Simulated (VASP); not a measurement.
RuRh under changes of volume

One of the cells (13.413 Å³/atom); the others are scaled copies at fixed shape and fractional positions:

```
Rh Ru
1.0
     2.69394    0.00000    0.00000
    -1.34697    2.33302    0.00000
     0.00000    0.00000    4.26839
Rh Ru
1 1
Direct
  0.66667 0.33333 0.00000
  0.00000 0.00000 0.50000
```

The cell comes from a database or a generator and needn't be the stable form of this composition.

```yaml
Program: VASP 6.6.1
Functional: PBEsol
Potentials_or_basis: VASP PAW PBE potentials, release 64 (Rh_pv, Ru_pv)
Cutoff: 520 eV
k_mesh: 10 × 10 × 6
Occupations: fermi-dirac, width 0.05 eV
Spin: no spin polarisation
```

| volume (Å³/atom) | energy over the lowest point (meV/atom) | pressure (GPa) |
| --- | --- | --- |
| 12.877 | ? | ? |
| 13.145 | 5.76 | 6.9 |
| 13.413 | 0.00 | 0.1 |
| 13.682 | 5.04 | -6.0 |
| 13.950 | 19.68 | -11.4 |

**Question.** What does the run at 12.877 Å³/atom give?

**Answer.** Energy over the lowest point 23.70 meV/atom; pressure 14.6 GPa.

Worked out: A Birch-Murnaghan fit of order 2 (a polynomial in V^(-2/3)) to the other rows has its minimum at 13.42 Å³/atom with B0 = V·E''(V) = 319 GPa at fixed shape and positions, which overstates the stiffness. It gives 23.30 meV/atom at 12.877 Å³/atom, against the run's 23.70, and -dE/dV = 14.3 GPa, against 14.6.

Energies are extrapolated to zero smearing.

Caveats: the PAW data sets were made with another functional, which shifts forces and pressure a little.

Run times: 5 timed runs behind this (PBEsol equation of state; inputs of 2 atoms) needed 19 to 25 s of wall time each (median 22 s), on one MPI rank of Intel Xeon Platinum 8488C (Sapphire Rapids). Launch command: `mpirun -np 1 vasp_std > vasp.out`. The hosts were shared with other jobs, which can slow a run.
